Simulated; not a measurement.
## Varying the input for ZnNi

All trials start from this input:

```yaml
crystal:
  lattice:
    - [2.7541809127, 0.0, 0.0]
    - [0.0, 2.7541809127, 0.0]
    - [0.0, 0.0, 3.214]
  atoms:
    - { symbol: Zn, position: [0.5, 0.5, 0.5] }
    - { symbol: Ni, position: [0.0, 0.0, 0.0] }
basis:
  ecutwfc: 420
kpoints:
  mp_grid: { grid: [6, 6, 4] }
hamiltonian:
  xc: pbe
scf:
  occupations: { method: gaussian, width: 0.1 }
output:
  forces: true
  stress: true
  eigenvalues: true
```

Command:

```bash
dft run input.yaml --threads 1 --pin off --max-ram 1331MiB --backend cpu --events-out ev --progress --plain --runs-dir out
```

The run converges in 6 SCF iterations on 30 irreducible k-points: pressure -1.54 GPa, no gap.

Settings here are deliberately varied, not converged. Each trial's input is given as a difference from the reference's; energies are extrapolated to zero smearing where there is one, and pressure is positive in compression. Charged cells sit in a uniform background, and their pressures hang on that convention.

Question: Trial 1:

```diff
 kpoints:
-  mp_grid: { grid: [6, 6, 4] }
+  mp_grid: { grid: [2, 2, 2] }
 hamiltonian:
-  xc: pbe
+  xc: hiss
 scf:
-  occupations: { method: gaussian, width: 0.1 }
+  occupations: { method: fermi_dirac, width: "0.01 Ry" }
+  mixing: { beta: 0.044, ndim: 1, preconditioner: kerker_dos }
+  initial_density: { chi_scale: 0, normalization: atom }
+  convergence: { dr2_threshold: "1e-5 eV" }
+  max_iter: 99
 output:
-  forces: true
+  forces: false
```

How does this run end?

Answer: The program refuses the input:

```text
Error: inconsistent input (scf.exx.singularity, hamiltonian.xc): left to auto with a screened hybrid — auto would keep the own limit of the kernel of several ranges that all end (none), and with it the interaction's periodic images, which move energies and levels by what the mesh and the cell leave …
```

Next try, with these keys changed back:

```diff
 hamiltonian:
-  xc: hiss
+  xc: pbe
```

The run converges in 51 SCF iterations on 6 irreducible k-points: energy 454 meV per atom above the reference, pressure 3.11 GPa, no gap. It warns that the SCF threshold is loose for the stress.

Question: Trial 2:

```diff
 scf:
+  mixing: { beta: 0.097, ndim: 12, globalisation: backtrack }
+  initial_density: { chi_scale: 0, normalization: atom }
+  max_iter: 300
+magnetization:
+  spin_polarized: true
+  initial_magnetization: 6.0
+  spin_locking: { lock_magnetization: hard }
```

What happens?

Answer: The run converges in 35 SCF iterations on 30 irreducible k-points: energy 9.14 eV per atom above the reference, pressure 97.53 GPa, no gap, cell moment 6.00 μB. It warns that the state wasn't tested for a lower one; that the SCF threshold is loose for the stress.

Question: Trial 3 (volume scaled):

```diff
 crystal:
   lattice:
-    - [2.7541809127, 0.0, 0.0]
-    - [0.0, 2.7541809127, 0.0]
-    - [0.0, 0.0, 3.214]
+    - [3.1386751526, 0.0, 0.0]
+    - [0.0, 3.1386751526, 0.0]
+    - [0.0, 0.0, 3.6626867516]
 hamiltonian:
-  xc: pbe
+  xc: blyp
 scf:
+  algorithm: density_mixing
+  max_iter: 72
```

How does this run end?

Answer: The run converges in 6 SCF iterations on 30 irreducible k-points: pressure -17.89 GPa, no gap.

Question: Trial 4 (strained):

```diff
 crystal:
   lattice:
-    - [2.7541809127, 0.0, 0.0]
-    - [0.0, 2.7541809127, 0.0]
-    - [0.0, 0.0, 3.214]
+    - [2.7246341757, -0.0332228381, -0.1133077001]
+    - [-0.0332228381, 2.7856268858, 0.0361103194]
+    - [-0.1322247737, 0.0421390497, 3.118916989]
```

What happens?

Answer: The run converges in 6 SCF iterations on 76 irreducible k-points: energy 42.3 meV per atom above the reference, pressure 4.52 GPa, no gap.

Question: Trial 5:

```diff
 kpoints:
-  mp_grid: { grid: [6, 6, 4] }
+  mp_grid: { grid: [2, 2, 1] }
 hamiltonian:
-  xc: pbe
+  xc: pw92
 scf:
+  mixing: { algorithm: anderson, beta: 0.064, preconditioner: ldos }
+  initial_density: { chi_scale: 0, normalization: atom }
+  max_iter: 99
 output:
+  populations: true
```

What does the program give?

Answer: The run converges in 34 SCF iterations on 3 irreducible k-points: pressure -10.82 GPa, no gap.

Question: Trial 6:

```diff
 output:
+  dos: { projected: true }
```

How does this run end?

Answer: The run converges in 6 SCF iterations on 30 irreducible k-points: the reference's energy to 0.01 meV per atom, pressure -1.54 GPa, no gap.

Question: Trial 7:

```diff
 crystal:
   atoms:
-    - { symbol: Zn, position: [0.5, 0.5, 0.5] }
-    - { symbol: Ni, position: [0.0, 0.0, 0.0] }
+    - { symbol: Zn, position: [1.118, 0.703, 0.769] }
+    - { symbol: Ni, position: [0.618, 0.203, 0.269], spin: 3.0 }
+total_charge: -0.1
 basis:
-  ecutwfc: 420
+  ecutwfc: 40
 scf:
-  occupations: { method: gaussian, width: 0.1 }
+  occupations: { method: tetrahedron_uncorrected }
+  lower_state_search: "off"
+  mixing: { beta: 0.034, ndim: 20, preconditioner: kerker }
+  initial_density: { chi_scale: 0, normalization: atom }
+  max_iter: 88
 output:
+  populations: true
+magnetization:
+  spin_polarized: true
```

What happens?

Answer: The program refuses the input:

```text
Error: inconsistent input (basis.ecutwfc, kpoints): the smallest per-k basis holds n_pw = 8 plane waves (k-point 29, counted from 0 among those solved) but the deck needs at least 17 band(s) per channel, and no run solves more bands than the smallest per-k basis has plane waves …
```

Next try, with these keys changed back:

```diff
 basis:
-  ecutwfc: 40
+  ecutwfc: 420
```

The run converges in 29 SCF iterations on 30 irreducible k-points: pressure -1.77 GPa (with the neutralising background of the charged cell), no gap, cell moment 0.00 μB. It warns that the printed bands weren't solved further after the SCF; that the starting moments were lost.

Question: Trial 8:

```diff
 basis:
-  ecutwfc: 420
+  ecutwfc: 440
 hamiltonian:
-  xc: pbe
+  xc: rpbe
```

How does this run end?

Answer: The run converges in 6 SCF iterations on 30 irreducible k-points: pressure 3.06 GPa, no gap.

Run times: 9 of the runs behind this (inputs of 2 atoms) took 1.6 to 12 s of wall time each (median 2.6 s), on one thread (processor not recorded). Among them: RPBE single point, 2 s; BLYP single point, 2.6 s; PBE single point (6 runs), 1.8 to 12 s each. The times give a sense of scale, and aren't a controlled comparison. The program was a development build.
